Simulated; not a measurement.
The calculation used DFT, PBE, PAW with the program's default frozen-core files, scalar-relativistic.

Fixed geometries (conventional cell, sites, source; prototypes and MP cells may be hypothetical) and settings:

BeTe: F-43m, a = 5.54 Å, b = 5.54 Å, c = 5.54 Å, α = 90.00°, β = 90.00°, γ = 90.00°; Be 4a (0.000 0.000 0.000), Te 4c (0.250 0.250 0.250); COD 9008838, reported, may be off; 11×11×11 k mesh, smearing 0.05 eV, no spin
BeSe: F-43m, a = 5.07 Å, b = 5.07 Å, c = 5.07 Å, α = 90.00°, β = 90.00°, γ = 90.00°; Be 4a (0.000 0.000 0.000), Se 4c (0.250 0.250 0.250); COD 9008837, reported, may be off; 10×10×10 k mesh, smearing 0.02 eV, no spin
Ta2Be: I4/mcm, a = 6.02 Å, b = 6.02 Å, c = 4.90 Å, α = 90.00°, β = 90.00°, γ = 90.00°; Ta 8h (0.160 0.340 0.000), Be 4a (0.000 0.000 0.750); MP-relaxed cell mp-11278; 7×7×7 k mesh, smearing 0.05 eV, no spin
BeS: F-43m, a = 4.85 Å, b = 4.85 Å, c = 4.85 Å, α = 90.00°, β = 90.00°, γ = 90.00°; Be 4a (0.000 0.000 0.000), S 4c (0.250 0.250 0.250); COD 9008836, reported, may be off; 9×9×9 k mesh, smearing 0.02 eV, no spin

Semilocal functionals give too small gaps and can close them; gaps under 0.4 eV may also close off the mesh.

No spin–orbit coupling, which matters for the heavy atoms here.

Problem. Order by the Bader charge on Be, lowest value first.
A. BeTe (F-43m)
B. BeS (F-43m)
C. Ta2Be (I4/mcm)
D. BeSe (F-43m)

Solution. C (-0.30 e), A (+1.48 e), D (+1.58 e), B (+1.62 e).

Cost: 4 timed runs behind this (inputs of 2 to 6 atoms) needed 14 to 43 s of wall time each, on 1 to 2 threads of Arm Neoverse V1 or Intel Xeon 6975P-C (Granite Rapids), where recorded. Launch command of the longest: `dft run input.yaml --threads 2 --pin off --max-ram 6144MiB --backend cpu --events-out ev --progress --plain --runs-dir out`. Some hosts were shared, and the program was a development build.
